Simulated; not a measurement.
## ScZn: moving Zn off its site

ScZn, Pm-3m, a = 3.350 Å (as given, not relaxed at this level: -3.3 GPa). The structure is a COD entry; whether it is the stable form wasn't checked. The program: PBEsol, PAW, 420 eV, Γ-centred 14×14×14 mesh on 2 atoms, Gaussian smearing 0.15 eV; no spin polarisation.

```yaml
crystal:
  lattice:
    - [3.35000, 0.00000, 0.00000]
    - [0.00000, 3.35000, 0.00000]
    - [0.00000, 0.00000, 3.35000]
  atoms:
    - { symbol: Sc, position: [0.00000, 0.00000, 0.00000] }
    - { symbol: Zn, position: [0.50000, 0.50000, 0.50000] }
```

Atom 2 (Zn) moves by x along the unit vector (-0.577, -0.577, -0.577), with its periodic images; all else is held. y is the free energy of the cell over the start, F the force along the path summed over the moved atoms. Symmetry makes y even in x.

```tsv
x (Å)	y (meV)	F (eV/Å)
-0.1000	?	?
-0.0500	4.27	0.17
0.0000	0.00	0.00
0.0125	0.27	-0.04
0.0250	1.07	-0.09
0.0375	2.40	-0.13
0.0625	6.68	-0.21
0.0750	9.64	-0.26
0.0875	13.14	-0.30
```

Question: Fit y = c2 x² + c4 x⁴ to the energies of the other rows, give the force constant, and predict energy and force of the missing row.

Answer: Least squares on the rows shown. y = 1704.8 x² + 1514.5 x⁴. The force constant is 2 c2 = 3.41 eV/Å², for the cell as given, at -3.3 GPa (for all images moving together, not for a lone atom). With two atoms in a cubic cell this is the optical mode at Γ (in a metal it hangs on mesh and smearing): ω = 521.5 √(2 c2/μ) = 187 cm⁻¹ for μ = 26.64 u. The force −dy/dx at the missing row is 0.35 eV/Å (computed 0.35). At x = -0.1000 the fit asked for gives 17.20 meV. The run gave 17.19 meV, so the fit is 0.01 meV too high, a small miss on the scale of the series.

Timing: 8 of the runs behind this (PBEsol single point; inputs of 2 atoms) took 5.3 to 27 s of wall time each (median 25 s), on one thread of Arm Neoverse N1 or Arm Neoverse V1. Launch command: `dft run input.yaml --threads 1 --pin off --max-ram 2560MiB --backend cpu --events-out ev --progress --plain --runs-dir out`. The hosts were shared with other jobs. The program was a development build.
